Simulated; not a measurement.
**P2W: the cell at several levels of theory**

One table from this session's results is given with a row withheld; the runs are named, their logs left out.

Program: an electronic-structure code. PAW datasets, plane waves, zero pressure. Calculated at 0 K for a non-magnetic cell.

**The system as given**

It is orthorhombic, Cmc2_1 (No. 36); a = 3.165 Å, b = 11.160 Å, c = 4.973 Å in the conventional setting, 14.64 Å³ an atom. Near P stand 1 P at 2.15 Å and 4 W at 2.48–2.49 Å; near P stand 1 P at 2.15 Å and 3 W at 2.49 Å; near W stand 7 P at 2.48–2.49 Å.

Structure file:

```cif
data_structure
_symmetry_space_group_name_H-M 'Cmc2_1'
_symmetry_Int_Tables_number 36
_cell_length_a 3.1649
_cell_length_b 11.1599
_cell_length_c 4.9732
_cell_angle_alpha 90.000
_cell_angle_beta 90.000
_cell_angle_gamma 90.000
_cell_volume 175.65
loop_
_atom_site_label
_atom_site_type_symbol
_atom_site_symmetry_multiplicity
_atom_site_Wyckoff_symbol
_atom_site_fract_x
_atom_site_fract_y
_atom_site_fract_z
_atom_site_occupancy
P1 P 4 a 0.50000 0.92990 0.11670 1
P2 P 4 a 0.50000 0.79800 0.80030 1
W1 W 4 a 0.50000 0.59314 0.00000 1
```

Set-up of the first run:

Input file input.yaml:

```yaml
crystal:
  lattice:
    - [1.58245, -5.57995, 0.0]
    - [1.58245, 5.57995, 0.0]
    - [0.0, 0.0, 4.9732]
  atoms:
    - { symbol: P, position: [0.5701, 0.4299, 0.1167] }
    - { symbol: P, position: [0.4299, 0.5701, 0.6167] }
    - { symbol: P, position: [0.702, 0.298, 0.8003] }
    - { symbol: P, position: [0.298, 0.702, 0.3003] }
    - { symbol: W, position: [0.90686, 0.09314, 0.0] }
    - { symbol: W, position: [0.09314, 0.90686, 0.5] }
kpoints:
  mp_grid: { grid: [8, 8, 6] }
hamiltonian:
  xc: pbe
scf:
  occupations: { method: fermi_dirac, width: 0.02 }
relax:
  f_tol: 0.005
  cell: {}
```

Launch:

```console
> dft run input.yaml --threads 4 --pin off --max-ram 7372MiB --backend cpu --events-out ev --progress --plain --runs-dir out
```

Among the steps run: Relaxation with PBE; r2SCAN: cell and atoms; Relaxing with PBEsol; Relaxation with LDA.

One table of the session follows, with a row left open; its other results are not shown here.

```
 level  a (Å)   b (Å)  c (Å)  volume (Å³/atom)
   PBE  3.189  11.211  5.003            14.906
r2SCAN  3.185  11.168  4.989            14.789
PBEsol  3.153  11.127  4.953            14.480
   LDA      ?       ?      ?                 ?
```

Estimate the missing values for LDA.

The run gave: a (Å): 3.137; b (Å): 11.072; c (Å): 4.931; volume (Å³/atom): 14.271. In the column «a (Å)» it is the lowest.

Wall time of the runs with 6 atoms in the input: PBEsol relaxation, 43 s; LDA relaxation, 43 s; PBE relaxation, 47 s; r2SCAN relaxation, 93 s. They ran on 4 threads of Arm Neoverse N1. The times give a sense of scale, and aren't a controlled comparison. The hosts were shared, and the program was a development build.
